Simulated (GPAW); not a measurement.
# CuO (Tenorite) (C2/c) in GPAW: single point with PBE

Aim: the single point of CuO (Tenorite) with PBE.

All numbers are computed with GPAW 26.7.0; they aren't measurements. Logs are shortened: lines on timing, memory, paths and dates and some standing lists are left out, and cuts for length are marked. The log counts tension as positive stress, the text compression.

**1. The undisturbed crystal**

Symmetry: C2/c, No. 15, monoclinic system. Conventional cell: a = 4.684 Å, b = 3.423 Å, c = 5.129 Å, α = 90.00°, β = 99.54°, γ = 90.00°. Cu (site symmetry -1) is surrounded by 4 O at 1.95 to 1.96 Å. Around O (site symmetry 2) lie 4 Cu at 1.95 to 1.96 Å.

**2. Single point, PBE (atoms moved at random, drawn with an rms of 0.05 Å)**

Contents of run.py:

```python
from ase.dft.bandgap import bandgap
from ase.io import read, write
from ase.units import GPa
from gpaw import GPAW, PW

atoms = read('POSCAR')

calc = GPAW(mode=PW(800),
            xc='PBE',
            kpts={'size': (10, 10, 5), 'gamma': True},
            occupations={'name': 'fermi-dirac', 'width': 0.05},
            nbands=33,
            convergence={'density': 1e-05, 'energy': 1e-05},
            maxiter=150,
            txt='gpaw.txt')
atoms.calc = calc
energy = atoms.get_potential_energy()
forces = atoms.get_forces()
stress = atoms.get_stress()
calc.write('gs.gpw')
write('result.traj', atoms)
print(f'Energy: {energy:.6f} eV')
print('Forces (eV/A):')
print(forces.round(4))
print('Stress (GPa):', (stress / GPa).round(3))
print('Fermi level:', round(calc.get_fermi_level(), 4), 'eV')
print(f'Gap: {bandgap(calc)[0]:.4f} eV, direct: {bandgap(calc, direct=True)[0]:.4f} eV')
```

Contents of POSCAR:

```
CuO
1.0
    2.3418500000     -1.7113000000      0.0000000000
    2.3418500000      1.7113000000      0.0000000000
   -0.8500274268      0.0000000000      5.0578693947
Cu O
2 2
Direct
    0.5063060000     -0.0089130000      0.5000460000
   -0.0030500000      0.5118650000      0.0077660000
    0.4125810000      0.5821750000      0.7543040000
    0.5793590000      0.4093460000      0.2516240000
```

Potentials or basis: GPAW PAW data sets (gpaw-data 1.2.1), pw.

Launch:

```
OMP_NUM_THREADS=1 python run.py
```

gpaw.txt:

```text
__  _  _
 | _ |_)|_||  |
 |__||  | ||/\| - 26.7.0

Input parameters:
  mode=PW(ecut=800.0),
  convergence={'density': 1e-05, 'energy': 1e-05},
  kpts=MonkhorstPack(size=(10, 10, 5), gamma=True),
  maxiter=150,
  nbands=33,
  occupations=Occupations(name='fermi-dirac', width=0.05),
  xc=XC(name='PBE')

Diagonalizing LCAO Hamiltonian
Converting LCAO to pw mode

          O

       Cu
           O
          Cu

Atoms  # Å, Bohr magnetons
|   | symbol |        x |         y |        z |    initial magnetic moments |
|---|--------|----------|-----------|----------|-----------------------------|
| 0 |     Cu | 0.739767 | -0.881694 | 2.529167 | ( 0.0000,  0.0000,  0.0000) |
| 1 |     Cu | 1.184967 |  0.881174 | 0.039279 | ( 0.0000,  0.0000,  0.0000) |
| 2 |      O | 1.688390 |  0.290226 | 3.815171 | ( 0.0000,  0.0000,  0.0000) |
| 3 |      O | 2.101512 | -0.290943 | 1.272681 | ( 0.0000,  0.0000,  0.0000) |

Unit cell  # Å
| periodic |         x |         y |        z |  lengths |    angles |
|----------|-----------|-----------|----------|----------|-----------|
|      yes |  2.341850 | -1.711300 | 0.000000 | 2.900484 | 97.690119 |
|      yes |  2.341850 |  1.711300 | 0.000000 | 2.900484 | 97.690119 |
|      yes | -0.850027 |  0.000000 | 5.057869 | 5.128800 | 72.314715 |

Number of symmetries: 1
Symmetry operations  # r_c * U_cc + t_c -> r_c
|   | kind |            matrix            |
|---|------|------------------------------|
| 0 |  E   |  1, 0, 0,  0, 1, 0,  0, 0, 1 |

BZ-sampling:
  Number of BZ points: 500
  Number of IBZ points: 252

  Monkhorst-Pack size: [10, 10, 5]
  Monkhorst-Pack shift: [0.05, 0.05, 0.0]

K-points  # in reciprocal-cell coordinates
|     |                                coordinates |     weight |
|-----|--------------------------------------------|------------|
|   0 | (  0.00000000,   0.00000000,   0.00000000) | 0.00200000 |
|   1 | (  0.00000000,   0.00000000,   0.20000000) | 0.00400000 |
|   2 | (  0.00000000,   0.00000000,   0.40000000) | 0.00400000 |
|   3 | (  0.00000000,   0.10000000,  -0.40000000) | 0.00400000 |
|   4 | (  0.00000000,   0.10000000,  -0.20000000) | 0.00400000 |
|   5 | (  0.00000000,   0.10000000,   0.00000000) | 0.00400000 |
|   6 | (  0.00000000,   0.10000000,   0.20000000) | 0.00400000 |
|   7 | (  0.00000000,   0.10000000,   0.40000000) | 0.00400000 |
|   8 | (  0.00000000,   0.20000000,  -0.40000000) | 0.00400000 |
|   9 | (  0.00000000,   0.20000000,  -0.20000000) | 0.00400000 |
| ... |                                            |            |
| 251 | (  0.50000000,   0.50000000,   0.40000000) | 0.00400000 |

Plane wave coefficients: 2099
Cutoff: 800.0 eV

Spin-components: 1 (collinear spins)
Bands:           33
Projectors:      22
Spin-degeneracy: 2
Datatype:        complex128

Parallelization:
  kpt:    1
  domain: 1
  band:   1

Density:
  Valence electrons: 34.0
  Components: 1
  Grid points: [20 20 35]
  Charge: 0.0  # |e|

Potential:
  Grid points: [20 20 35]

species:
  Cu:
    name:    Copper
    Z:       29.0
    valence: 11
    core:    18
    charge:  0.0  # [|e|]
    compensation charges:
      type: gauss
      rc: 0.33  # [Å]
      lmax: 2
    cutoffs:
      filter: 2.06  # [Å]
      core: 2.43  # [Å]
    projectors
    | kind |    occ | energy [eV] | rcut [Å] |
    |------|--------|-------------|----------|
    |   4s |  1.000 |      -4.609 |    1.164 |
    |   4p |  0.000 |      -0.698 |    1.164 |
    |   3d | 10.000 |      -5.039 |    1.058 |
    |    s |        |      22.603 |    1.164 |
    |    p |        |      26.513 |    1.164 |
    |    d |        |      22.172 |    1.058 |

    Using partial waves for Cu as LCAO basis

  O:
    name:    Oxygen
    Z:       8.0
    valence: 6
    core:    2
    charge:  0.0  # [|e|]
    compensation charges:
      type: gauss
      rc: 0.21  # [Å]
      lmax: 2
    cutoffs:
      filter: 1.17  # [Å]
      core: 0.83  # [Å]
    projectors
    | kind |    occ | energy [eV] | rcut [Å] |
    |------|--------|-------------|----------|
    |   2s |  2.000 |     -23.961 |    0.688 |
    |   2p |  4.000 |      -9.029 |    0.598 |
    |    s |        |       3.251 |    0.688 |
    |    p |        |      18.182 |    0.598 |
    |    d |        |       0.000 |    0.619 |

    Using partial waves for O as LCAO basis

Reference energy: -94124.608285  # eV

eigensolver:
  PPCG
  Converge bands: occupied
  niter=2

density mixing:
  MSR1-Mixer
  Pratt-step length: 0.05
  Maximum mixing coefficient: 0.75
  Old densities: 10
  SVD Regularization: 0.005
  Good broyden scale: 1.0
  Trust region scale: 1.0
  Backstep threshold: 4.0
  History deletion threshold: 6.0
  Fourier metric: weight=20.0, sigma=0.015

occupation numbers:
  Fermi-Dirac:
    width: 0.0500  # eV

poisson solver:
  ecut: 6400.0  # eV

xc functional:
  name: PBE with 2 nearest neighbor stencil

convergence criteria:
[... 6 lines left out ...]
|iter     | |      energy | eigst |  dens |
|---------|-|-------------|-------|-------|
|iter:   1| |  -25.847216 | +0.20 |       |
|iter:   2| |  -23.350090 | -1.83 | -0.89 |
|iter:   3| |  -20.811295 | -1.14 | -0.99 |
|iter:   4| |  -19.868983 | -2.34 | -1.20 |
|iter:   5| |  -19.814379 | -3.16 | -1.58 |
|iter:   6| |  -19.783634 | -3.19 | -1.72 |
|iter:   7| |  -19.776607 | -3.44 | -2.28 |
|iter:   8| |  -19.774564 | -4.29 | -2.63 |
|iter:   9| |  -19.774455 | -5.33 | -2.89 |
|iter:  10| |  -19.774450c| -6.23 | -3.35 |
|iter:  11| |  -19.774451c| -7.47c| -4.04 |
|iter:  12| |  -19.774450c| -8.38c| -4.65 |
|iter:  13| |  -19.774450c| -8.25c| -5.12c|

Converged in 13 steps
Energy contributions relative to reference atoms: (reference = -94124.608285)

Energy contributions:
  Kinetic:           2.130336
  Coulomb:          -7.385710
  Zero:              0.627881
  External:          0.000000
  Xc:              -15.137377
  Entropy:          -0.019162
  Spinorbit:         0.000000
  ----------------------------
  Free energy:     -19.784031
  Extrapolated:    -19.774450

dipole moment: (11.788485, -0.059363, -10.483494)  # |e|*Ang

Fermi level: 6.534
Eigenvalues  # (at kpt = [0.000, 0.000, 0.000])
| band index |      eig [eV] | occ [0-2] |
|------------|---------------|-----------|
|          0 |       -13.381 |     2.000 |
|        ... |               |           |
|          8 |         3.548 |     2.000 |
|          9 |         3.574 |     2.000 |
|         10 |         3.837 |     2.000 |
|         11 |         3.931 |     2.000 |
|         12 |         4.170 |     2.000 |
|         13 |         4.325 |     2.000 |
|         14 |         4.387 |     2.000 |
|         15 |         4.881 |     2.000 |
|         16 |         6.740 |     0.032 |
|         17 |         7.473 |     0.000 |
|         18 |         8.249 |     0.000 |
|         19 |        12.562 |     0.000 |
|         20 |        14.716 |     0.000 |
|         21 |        19.867 |     0.000 |
|         22 |        22.254 |     0.000 |
|         23 |        23.034 |     0.000 |
|        ... |               |           |
|         32 |        30.056 |     0.000 |

No gap
No difference between direct/indirect transitions

Forces  # eV/Ang
|        x |        y |        z |
|----------|----------|----------|
| -0.04042 |  0.14472 |  0.42610 |  # Cu   0
| -0.19618 |  0.04277 | -0.35586 |  # Cu   1
|  0.09147 | -0.31605 | -0.11959 |  # O    2
|  0.14501 |  0.12853 |  0.04945 |  # O    3

Stress tensor  # eV/Ang^3
|         x |         y |         z |
|-----------|-----------|-----------|
| -0.049520 |  0.001428 |  0.012503 |
|  0.001428 | -0.048812 |  0.003369 |
|  0.012503 |  0.003369 | -0.044662 |

# Writing to gs.gpw (mode='')
```

It took 3.2 min on 1 thread of Intel Xeon 6975P-C (Granite Rapids), shared host; peak memory 0.54 GiB.

What came out:

```
Free energy            : -19.7840 eV
Pressure               : 7.6 GPa
Largest force          : 0.452 eV/Å
Band gap on the k mesh : none (metal or under the smearing width)
```

Forces in eV/Å, atoms in the order of the input:
```
Cu  -0.040  0.145  0.426
Cu  -0.196  0.043 -0.356
O    0.091 -0.316 -0.120
O    0.145  0.129  0.049
```

Levels at points of the mesh, in eV from the Fermi level:
```csv
k point,band 14,band 15,band 16,band 17,band 18,band 19,band 20,band 21
"(0.00, 0.00, 0.00)",-2.21,-2.15,-1.65,0.21,0.94,1.72,6.03,8.18
"(0.00, 0.50, 0.00)",-1.60,-1.51,-1.41,-0.02,0.28,4.97,6.33,6.93
"(0.50, 0.00, 0.00)",-1.60,-1.50,-1.40,-0.02,0.24,4.88,6.33,6.99
"(0.50, 0.50, 0.00)",-2.11,-1.66,-1.22,-0.65,1.07,3.38,7.08,8.55
```

Caveat: with this Cu data set, volumes or pressures lay over 1.5 % or 2 GPa off other programs in two to four cells of ten; the run has no spin polarisation; semilocal functionals often make such compounds metallic where correlation or magnetic order opens a gap, which also shifts bond lengths.
